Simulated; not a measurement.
# Sn2Ir (Fm-3m): further runs, part 2 of 2

Earlier steps stand in the parts before.

### Step 4. Single point, PBE

input.yaml reads:

```yaml
crystal:
  lattice:
    - [0.0, 3.169, 3.169]
    - [3.169, 0.0, 3.169]
    - [3.169, 3.169, 0.0]
  atoms:
    - { symbol: Ir, position: [0.0, 0.0, 0.0] }
    - { symbol: Sn, position: [0.75, 0.75, 0.75] }
    - { symbol: Sn, position: [0.25, 0.25, 0.25] }
hamiltonian:
  xc: pbe
  pseudopotentials: { kind: paw }
kpoints:
  mp_grid: { grid: [7, 7, 7] }
scf:
  occupations: { method: gaussian, width: 0.026 }
output:
  forces: true
  stress: true
  eigenvalues: true
  write_density: true
  write_potential: true
  elf: true
  volumetric_format: npy
```

Potentials or basis: built-in PAW.

On the command line:

```
$ dft run input.yaml --threads 2 --pin off --max-ram 5632MiB --backend cpu --events-out ev --progress --plain --runs-dir out
```

Output:

```text
Warning: RAYON_NUM_THREADS=2 ignored (pool sized by the plan → 2); use --threads N
Engine: dft, x86_64-unknown-linux-gnu
Pseudopotentials: kind: paw
Pseudopotential: Ir, paw, valence charge 17, recommended cutoff 420 eV (normal), Ir.paw
Pseudopotential: Sn, paw, valence charge 14, recommended cutoff 420 eV (normal), Sn.paw
Functional definition: PBE
  parameter kappa = 0.804
  parameter beta = 0.06672455060314922
  exchange = pbe_x(kappa = kappa, mu = beta*pi^2/3)
  correlation = pbe_c(beta = beta)
[... 45 lines left out ...]
--- Forces (eV/Å), atoms counted from 1 ---
  atom   1  Ir    -0.00000000    -0.00000000    -0.00000000
  atom   2  Sn    -0.00000000    -0.00000000     0.00000000
  atom   3  Sn     0.00000000    -0.00000000     0.00000000
  max |Σ_I F_I| component: 6.94e-17 eV/Å
--- Stress (GPa, compression-positive) ---
        5.171436      -0.000000       0.000000
       -0.000000       5.171436       0.000000
       -0.000000       0.000000       5.171436
  P = ⅓ Tr σ = 5.1714 GPa (51.714 kbar)
--- Band table (eV; the first three rows and the last of 20) ---
  k-point 0: bands = ["-76.6929", "-33.6401", "-33.6401", "-33.6401", "-6.7399", "-6.7399", "-6.6215", "-6.6215", "-6.6215", "-6.4625", "-6.4625", "-6.4625", "-6.3283", "-6.3283", "3.2663", "10.4188", "10.4188", "10.4188", "12.6472", "12.6666", "12.6666", "18.4414", "18.4414", "18.4414", "18.7701", "18.7701", "18.7701"]
  k-point 1: bands = ["-76.6929", "-33.6403", "-33.6401", "-33.6401", "-6.7198", "-6.7198", "-6.6195", "-6.6134", "-6.6134", "-6.4699", "-6.4699", "-6.4672", "-6.3494", "-6.3494", "3.5188", "9.5768", "10.5452", "10.5452", "12.5787", "12.5787", "13.5873", "15.9494", "17.3285", "17.3285", "18.5721", "18.9954", "18.9954"]
  k-point 2: bands = ["-76.6929", "-33.6409", "-33.6401", "-33.6401", "-6.6636", "-6.6636", "-6.6062", "-6.5909", "-6.5909", "-6.4909", "-6.4909", "-6.4871", "-6.4079", "-6.4079", "4.2477", "8.2811", "10.8260", "10.8260", "12.4961", "12.4961", "13.3441", "15.3220", "15.9879", "15.9879", "17.8462", "19.0102", "19.0102"]
  k-point 19: bands = ["-76.6928", "-33.6411", "-33.6408", "-33.6403", "-6.6473", "-6.6362", "-6.6101", "-6.5791", "-6.5403", "-6.5337", "-6.5095", "-6.4862", "-6.4432", "-6.4216", "6.9390", "7.0298", "9.2751", "10.2394", "12.1006", "12.1096", "12.6296", "12.9841", "14.0064", "17.4849", "18.8584", "20.1822", "21.3747"]
```

v_z.tsv:

```text
# z_ang	v_es[eV]	v_tot[eV]
# format = dft-planar-average/11
# xc	pbe
# density_cutoff_ev	1680
# datasets	Ir=:simpson_from_first_knot:soft	Sn=:simpson_from_first_knot:soft
# lattice	0.000000000	3.169000000	3.169000000
# lattice	3.169000000	0.000000000	3.169000000
# lattice	3.169000000	3.169000000	0.000000000
# sites	3
# site	77	0.000000000	0.000000000	0.000000000
# site	50	4.753500000	4.753500000	4.753500000
# site	50	1.584500000	1.584500000	1.584500000
0.000000	2.950283e0	-1.020141e1
0.149388	3.146043e0	-1.001703e1
0.298776	3.781358e0	-9.405047e0
0.448164	4.968927e0	-8.225969e0
0.597552	6.704714e0	-6.444228e0
0.746940	8.772076e0	-4.243121e0
[... 22 lines left out ...]
4.182867	3.781358e0	-9.405047e0
4.332255	3.146043e0	-1.001703e1
```

Run time: 0.78 s. Hardware: 2 threads of Intel Xeon 6975P-C (Granite Rapids), shared host; peak memory 0.39 GiB.

Results:

```
Free energy            : -23984.5000 eV
Pressure               : 5.2 GPa
Band gap on the k mesh : none (metal or under the smearing width)
```

### Step 5. Relaxation of cell and atoms, PBE+D3(BJ)

Edit input.yaml of step 4 so:

```diff
@@ -12,2 +12,3 @@
   pseudopotentials: { kind: paw }
+  dispersion: d3bj
 kpoints:
@@ -15,3 +16,3 @@
 scf:
-  occupations: { method: gaussian, width: 0.026 }
+  occupations: { method: fermi_dirac, width: 0.05 }
 output:
@@ -20,5 +21,5 @@
   eigenvalues: true
-  write_density: true
-  write_potential: true
-  elf: true
-  volumetric_format: npy
+relax:
+  f_tol: 0.01
+  max_steps: 40
+  cell: { stress_tol: 0.05 }
```

On the command line:

```
$ dft run input.yaml --threads 2 --pin off --max-ram 5632MiB --backend cpu --events-out ev --progress --plain --runs-dir out
```

Run time: 3 s. Hardware: 2 threads of Intel Xeon 6975P-C (Granite Rapids), shared host; peak memory 0.4 GiB.

Results (log left out):

| Quantity | Value |
| --- | --- |
| Free energy | -23985.9886 eV |
| Relaxed volume | 21.44 Å³/atom |
| Relaxed cell | a = 4.498 Å, b = 4.498 Å, c = 4.498 Å, α = 60.00°, β = 60.00°, γ = 60.00° |
| Space group after relaxing (to 0.05 Å) | Fm-3m (No. 225) |
| Energy gained by relaxing | 0.9 meV/atom |
| Ionic steps | 4 |
| Pressure after relaxing | 0.0 GPa |
| Band gap on the k mesh | none (metal or under the smearing width) |

The path:
```csv
step,energy change (eV),largest force (eV/Å),volume (Å³)
1,0.0000,0.0000,63.65
2,-0.0024,0.0000,64.37
3,-0.0024,0.0000,64.33
4,-0.0028,0.0000,64.33
```

Final structure:
```yaml
crystal:
  lattice:
    - [0.00000, 3.18024, 3.18024]
    - [3.18024, 0.00000, 3.18024]
    - [3.18024, 3.18024, 0.00000]
  atoms:
    - { symbol: Ir, position: [0.00000, 0.00000, 0.00000] }
    - { symbol: Sn, position: [0.75000, 0.75000, 0.75000] }
    - { symbol: Sn, position: [0.25000, 0.25000, 0.25000] }
```

Levels at points of the mesh, in eV from the Fermi level:
| k point | band 20 | band 21 | band 22 | band 23 | band 24 | band 25 | band 26 | band 27 |
| --- | --- | --- | --- | --- | --- | --- | --- | --- |
| (0.00, 0.00, 0.00) | -2.11 | -2.11 | 3.60 | 3.60 | 3.60 | 3.92 | 3.92 | 3.92 |

Caveat: the plane-wave basis is chosen anew once the cell has moved, so the energies of steps on either side of that aren't comparable; pairwise dispersion overbinds metals, which lowers pressure and volume.

### Step 6. Relaxation of cell and atoms, PBE+D4

Edit input.yaml of step 5 so:

```diff
@@ -12,3 +12,3 @@
   pseudopotentials: { kind: paw }
-  dispersion: d3bj
+  dispersion: d4
 kpoints:
```

Potentials or basis: built-in PAW.

On the command line:

```
$ dft run input.yaml --threads 2 --pin off --max-ram 5632MiB --backend cpu --events-out ev --progress --plain --runs-dir out
```

Output:

```text
Warning: RAYON_NUM_THREADS=2 ignored (pool sized by the plan → 2); use --threads N
[... 9 set-up lines as earlier in the session ...]
Crystal: 3 atoms, lattice volume = 63.650 Å³
Basis set: ecut = 420 eV, 1243 PW (Γ), exchange–correlation on 60×60×60 points (8 copies of the dense FFT grid, shifted against one another)
Bands: 27, of which v1, the nominal top of the filled ones, is band 23 counted from 1 (22 counted from 0)
[... 2 set-up lines as earlier in the session ...]
k-points: 20 of 343
[... 70 lines left out ...]
  E_paw        = -17503.351680  (= ΣΔE_a)
  E_vpaw       = -953.813988  (= ΣTr[D̂ρ^β])
  E_aug_tail   = 0.000064  (compensation charges beyond the density's cutoff)
  E_ewald      = -4885.587682
  E_disp       = -1.700114  (pairwise vdW)
  E_smearing   = -0.008505  (= −TS)
  E_closure    = -0.000000  (closes the sum)
  Σ components = -23986.218877   (vs F -23986.218877, Δ=0.00e0)
--- Forces (eV/Å), atoms counted from 1 ---
  atom   1  Ir    -0.00000000    -0.00000000     0.00000000
  atom   2  Sn    -0.00000000    -0.00000000    -0.00000000
  atom   3  Sn     0.00000000     0.00000000     0.00000000
  max |Σ_I F_I| component: 9.25e-18 eV/Å
--- Stress (GPa, compression-positive) ---
       -0.044801       0.000000       0.000000
        0.000000      -0.044801       0.000000
        0.000000       0.000000      -0.044801
  P = ⅓ Tr σ = -0.0448 GPa (-0.448 kbar)
--- Band table (eV; the first three rows and the last of 20) ---
  k-point 0: bands = ["-76.8442", "-33.7882", "-33.7882", "-33.7882", "-6.8861", "-6.8861", "-6.7707", "-6.7707", "-6.7707", "-6.6159", "-6.6159", "-6.6159", "-6.4852", "-6.4852", "3.1728", "10.3021", "10.3021", "10.3021", "12.4423", "12.5291", "12.5291", "18.2527", "18.2527", "18.2527", "18.5718", "18.5718", "18.5718"]
  k-point 1: bands = ["-76.8442", "-33.7884", "-33.7882", "-33.7882", "-6.8665", "-6.8665", "-6.7687", "-6.7629", "-6.7629", "-6.6231", "-6.6231", "-6.6206", "-6.5058", "-6.5058", "3.4234", "9.4501", "10.4271", "10.4271", "12.4426", "12.4426", "13.3924", "15.7747", "17.1471", "17.1471", "18.3924", "18.8077", "18.8077"]
  k-point 2: bands = ["-76.8441", "-33.7890", "-33.7882", "-33.7882", "-6.8118", "-6.8118", "-6.7556", "-6.7409", "-6.7409", "-6.6435", "-6.6435", "-6.6399", "-6.5627", "-6.5627", "4.1465", "8.1546", "10.7053", "10.7053", "12.3614", "12.3614", "13.1884", "15.1284", "15.8186", "15.8186", "17.6558", "18.8178", "18.8178"]
  k-point 19: bands = ["-76.8441", "-33.7891", "-33.7889", "-33.7884", "-6.7960", "-6.7851", "-6.7594", "-6.7294", "-6.6917", "-6.6852", "-6.6615", "-6.6390", "-6.5970", "-6.5760", "6.8143", "6.9006", "9.1568", "10.1224", "11.9666", "11.9768", "12.4897", "12.8423", "13.8540", "17.2879", "18.6544", "19.9892", "21.1902"]
--- Relaxed structure (3 steps of the walk, 2 accepted, 1 SCFs on fresh bases) ---
  F+E_penalty+E_count = -23986.21887692 eV   max|allowed force component| = 1.542e-16 eV/Å   (the final SCF, on the basis selected at the relaxed cell)
  cell:  # Å, volume = 64.1898 Å³
    - [-9.553822561679229e-35, 3.177937357968845, 3.177937357968845]
    - [3.177937357968845, 1.7833802115134561e-34, 3.177937357968845]
    - [3.177937357968845, 3.177937357968845, 3.184607520559743e-35]
  atoms:
    - { symbol: Ir, position: [-1.3927388626971958e-35, 7.596757432893794e-36, 2.0258019821050124e-35] }
    - { symbol: Sn, position: [0.7499999999999999, 0.7499999999999999, 0.7499999999999999] }
    - { symbol: Sn, position: [0.24999999999999997, 0.24999999999999997, 0.24999999999999997] }
```

Wall time 2.7 s (2 threads of Intel Xeon 6975P-C (Granite Rapids), shared host); peak memory 0.41 GiB.

Results:

```
Free energy                            : -23986.2189 eV
Relaxed volume                         : 21.40 Å³/atom
Relaxed cell                           : a = 4.494 Å, b = 4.494 Å, c = 4.494 Å, α = 60.00°, β = 60.00°, γ = 60.00°
Space group after relaxing (to 0.05 Å) : Fm-3m (No. 225)
Energy gained by relaxing              : 0.5 meV/atom
Ionic steps                            : 3
Pressure after relaxing                : 0.0 GPa
Band gap on the k mesh                 : none (metal or under the smearing width)
```

The path:
| step | energy change (eV) | largest force (eV/Å) | volume (Å³) |
| --- | --- | --- | --- |
| 1 | 0.0000 | 0.0000 | 63.65 |
| 2 | -0.0013 | 0.0000 | 64.19 |
| 3 | -0.0016 | 0.0000 | 64.19 |

Final structure:
```
Ir Sn
1.0
     0.00000    3.17794    3.17794
     3.17794    0.00000    3.17794
     3.17794    3.17794    0.00000
Ir Sn
1 2
Cartesian
  0.0000 0.0000 0.0000
  4.7669 4.7669 4.7669
  1.5890 1.5890 1.5890
```

Caveat: the plane-wave basis is chosen anew once the cell has moved, so the energies of steps on either side of that aren't comparable; pairwise dispersion overbinds metals, which lowers pressure and volume.

### Step 7. Overview

```tsv
task	level	cell	smearing	gap on the mesh (eV)	pressure (GPa)	relaxed volume (Å³/atom)
single point	PBE	as given	gaussian 0.024 eV	none	5.2	-
single point	PBE	as given	gaussian 0.025 eV	none	5.2	-
single point	PBE	as given	gaussian 0.026 eV	none	5.2	-
relaxation of cell and atoms	PBE+D3(BJ)	relaxed	fermi-dirac 0.05 eV	none	0.0	21.44
relaxation of cell and atoms	PBE+D4	relaxed	fermi-dirac 0.05 eV	none	0.0	21.40
```

Alike in all rows: potentials or basis built-in PAW; no spin polarisation; k mesh 7 × 7 × 7; cutoff (eV) 420.

Every run on the cell as given and a fine mesh finds a metal.

Caveats: the plane-wave basis is chosen anew once the cell has moved, so the energies of steps on either side of that aren't comparable (some runs); pairwise dispersion overbinds metals, which lowers pressure and volume (some runs).

Absolute energies hang on the potentials; compare differences alone.
